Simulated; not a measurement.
Input file:

```yaml
crystal:
  lattice:
    - [3.9871340554, 0.0, 0.0]
    - [0.0, 3.9871340554, 0.0]
    - [0.0, 0.0, 3.9871340554]
  atoms:
    - { symbol: Ca, position: [0.0, 0.0, 0.0] }
    - { symbol: In, position: [0.5, 0.5, 0.5] }
basis:
  ecutwfc: 420
kpoints:
  mp_grid: { grid: [12, 12, 12] }
hamiltonian:
  xc: pbe
scf:
  occupations: { method: gaussian, width: 0.1 }
output:
  forces: true
  stress: true
  eigenvalues: true
```

It can be run as
```bash
dft run input.yaml --threads 1 --pin off --backend cpu --events-out ev --progress --plain --runs-dir out  # memory cap (--max-ram) not shown
```

The calculation used an electronic-structure code, DFT PBE, scalar-relativistic, plane waves, PAW.

Abridged output:

```
Pseudopotentials: kind: paw
Pseudopotential: Ca, paw, valence charge 10, recommended cutoff 420 eV (normal)
Pseudopotential: In, paw, valence charge 13, recommended cutoff 420 eV (normal)
Functional definition: PBE
Crystal: 2 atoms, lattice volume = 63.384 Å³
Basis set: ecut = 420 eV, 1237 PW (Γ), exchange–correlation on 54×54×54 points (8 copies of the dense FFT grid, shifted against one another)
Bands: 16, of which v1, the nominal top of the filled ones, is band 12 counted from 1 (11 counted from 0)
Symmetry: 48 space group operations
Space group: Pm-3m (ITA 221), of the structure as read, at distance tolerance 4.0e-5 Å
k-points: 84 of 1728
Initial density: superposition of atomic densities (neutral atoms: chi_scale 0, normalization atom), corrected by the library's trained network
Initial wavefunctions: pseudopotential atomic-orbital guess
Functional: x = pbe(κ = 0.804, μ = 0.21951497), c = pbe(β = 0.06672455)
SCF iter   1: F=—  HF=-7415.615863 eV  |F-HF|=—  |Δ(HF+E_count)|=         —  Δρ=7.90e-4  dr2=8.42e-4  ethr=1.77e-3  ⟨swp⟩=6.4  Hψ=8003  notcnv=0
SCF iter   2: F=—  HF=-7415.616464 eV  |F-HF|=—  |Δ(HF+E_count)|=   6.02e-4  Δρ=3.52e-4  dr2=9.59e-5  ethr=3.66e-6  ⟨swp⟩=2.9  Hψ=2974  notcnv=0
SCF iter   3: F=—  HF=-7415.616453 eV  |F-HF|=—  |Δ(HF+E_count)|=   1.13e-5  Δρ=1.79e-4  dr2=3.19e-5  ethr=4.17e-7  ⟨swp⟩=1.8  Hψ=1423  notcnv=0
SCF iter   4: F=—  HF=-7415.616452 eV  |F-HF|=—  |Δ(HF+E_count)|=   1.05e-6  Δρ=4.46e-5  dr2=2.13e-6  ethr=1.39e-7  ⟨swp⟩=2.0  Hψ=1489  notcnv=0
SCF iter   5: F=—  HF=-7415.616452 eV  |F-HF|=—  |Δ(HF+E_count)|=   2.28e-7  Δρ=1.83e-5  dr2=4.56e-7  ethr=9.27e-9  ⟨swp⟩=2.7  Hψ=1961  notcnv=0
SCF iter   6: F=-7415.616452 eV  HF=-7415.616452 eV  |F-HF|=3.03e-8  |Δ(HF+E_count)|=   2.58e-8  Δρ=4.79e-6  dr2=4.22e-8  ethr=4.35e-10  ⟨swp⟩=6.6  Hψ=6217  notcnv=0
SCF 1 converged in 6 iterations: F = -7415.616452 eV  dr2 = 4.22e-8
SCF converged after 6 iterations
Free energy (F): -7415.616452 eV
Harris-Foulkes:  -7415.616452 eV  (|F-HF|=3.03e-8)
Internal energy: -7415.609451 eV  (E = F + TS)
E sigma→0 (E₀):  -7415.612951 eV
Entropy (-TS):   -0.007000 eV (-3.500 meV/atom)
Fermi energy:    7.478215 eV
--- Per-component energies (eV) ---
  E_band       = -204.488560
  E_kinetic    = 517.721098
  E_local      = -1972.181532  (includes V_loc(G=0)·N_el)
  E_nonlocal   = 429.063059
  E_hartree    = 727.534373
  E_xc         = -352.101293
  E_vxc        = -269.737783  (∫ρ·V_xc dr)
  E_paw        = -5010.918710  (= ΣΔE_a)
  E_vpaw       = -364.420377  (= ΣTr[D̂ρ^β])
  E_aug_tail   = 0.000019  (compensation charges beyond the density's cutoff)
  E_ewald      = -1754.726464
  E_smearing   = -0.007000  (= −TS)
--- Forces (eV/Å), atoms counted from 1 ---
  atom   1  Ca     0.00000000     0.00000000     0.00000000
  atom   2  In     0.00000000     0.00000000     0.00000000
--- Stress (GPa, compression-positive) ---
       -2.632151       0.000000       0.000000
        0.000000      -2.632151       0.000000
        0.000000       0.000000      -2.632151
  P = ⅓ Tr σ = -2.6322 GPa (-26.322 kbar)
--- Band table (eV; the first three rows and the last of 84) ---
  k-point 0: bands = ["-34.1811", "-15.1573", "-15.1573", "-15.1573", "-6.8673", "-6.8673", "-6.8200", "-6.8200", "-6.8200", "0.4385", "8.6555", "8.6555", "10.1073", "10.1073", "10.1073", "11.2322"]
  k-point 1: bands = ["-34.1809", "-15.1618", "-15.1569", "-15.1569", "-6.8669", "-6.8625", "-6.8212", "-6.8212", "-6.8198", "0.5052", "8.3288", "8.6827", "9.9776", "9.9776", "10.0251", "11.2358"]
  k-point 2: bands = ["-34.1802", "-15.1741", "-15.1560", "-15.1560", "-6.8659", "-6.8495", "-6.8245", "-6.8245", "-6.8193", "0.7023", "7.4702", "8.7600", "9.7237", "9.7237", "10.1377", "11.2457"]
  k-point 83: bands = ["-34.1704", "-15.2081", "-15.2081", "-15.2081", "-6.8604", "-6.8604", "-6.8604", "-6.7534", "-6.7534", "4.6975", "6.2983", "6.2983", "6.2983", "10.5203", "10.5203", "10.5203"]
```

The calculation finished and met its thresholds.

Time and hardware: the PBE single point behind this (2 atoms in its input) needed 3.2 s on one thread (processor not recorded). The program was a development build.
